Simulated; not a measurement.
Sensitivity of the gradients in Ce3Al4Si6 to the input

Cell: a Materials Project structure (computed, not necessarily an observed phase), atoms as given.

Space group P-3m1 (No. 164); a = 4.1625, c = 17.6716 Å, γ = 120.00°.

| site | Wyckoff | site symmetry | x | y | z |
| --- | --- | --- | --- | --- | --- |
| Ce1 | 2c | 3m. | 0.0000 | 0.0000 | 0.8908 |
| Ce3 | 1b | -3m. | 0.0000 | 0.0000 | 0.5000 |
| Al4 | 2d | 3m. | 0.3333 | 0.6667 | 0.2526 |
| Al6 | 2d | 3m. | 0.3333 | 0.6667 | 0.6404 |
| Si8 | 2d | 3m. | 0.3333 | 0.6667 | 0.0021 |
| Si9 | 2d | 3m. | 0.6667 | 0.3333 | 0.2153 |
| Si11 | 2d | 3m. | 0.6667 | 0.3333 | 0.6025 |

One atom of each set is listed.

Reference run. Level of theory: DFT, PBE, plane waves and PAW, scalar-relativistic, 420 eV cutoff, Γ-centred 9×9×2 k-points, Fermi–Dirac smearing 0.05 eV.

Task: The input is changed as follows: `kpoints.mp_grid.grid`: [9, 9, 2] → [4, 4, 1]; `scf.occupations.width`: 0.05 → 0.3. What happens to V_zz (10²¹ V/m²) and η?

Result: 

```csv
site,V_zz reference,η reference,V_zz changed,η changed
Ce1,-1.16,0.00,-0.11,0.00
Ce3,2.07,0.00,1.95,0.00
Al4,-0.063,0.00,0.14,0.00
Al6,-0.31,0.00,-0.074,0.00
Si8,-2.77,0.00,-3.32,0.00
Si9,-0.089,0.00,0.33,0.00
Si11,-0.18,0.00,-0.031,0.00
```

The largest change of V_zz is on Ce1, from -1.16 to -0.11. In per cent, |V_zz| changes by -6 on Ce, +20 on Si (all sites that start above 2). V_zz changes sign on Si9 (same axis), Al4 (same axis). At these positions the changed run has forces up to 0.6 eV/Å, so its atoms aren't at their own equilibrium. SCF iterations: 10 and 9. In the changed run the k-mesh is coarser than the standard one and the smearing of 0.30 eV is wide against a gap of 0.0 eV, so its values aren't converged ones.

On the reference run: The run finds no gap above 0.1 eV (a metal, or nearly one), so the gradients can move by 10 % or more with the k-mesh. Without spin–orbit coupling the gradients at and beside Ce can be off by some per cent, at some sites by more. Semilocal functionals can leave a metal where correlation in the d or f shell opens a gap in the real compound, and that would change the values at and beside Ce.

Of two timed runs behind this (inputs of 13 atoms), the shorter took 15 s of wall time and the longer 43 s, on one thread of Arm Neoverse V1. Launch command: `dft run input.yaml --threads 1 --pin off --max-ram 2560MiB --backend cpu --events-out ev --progress --plain --runs-dir out`. The hosts were shared with other jobs. The program was a development build.
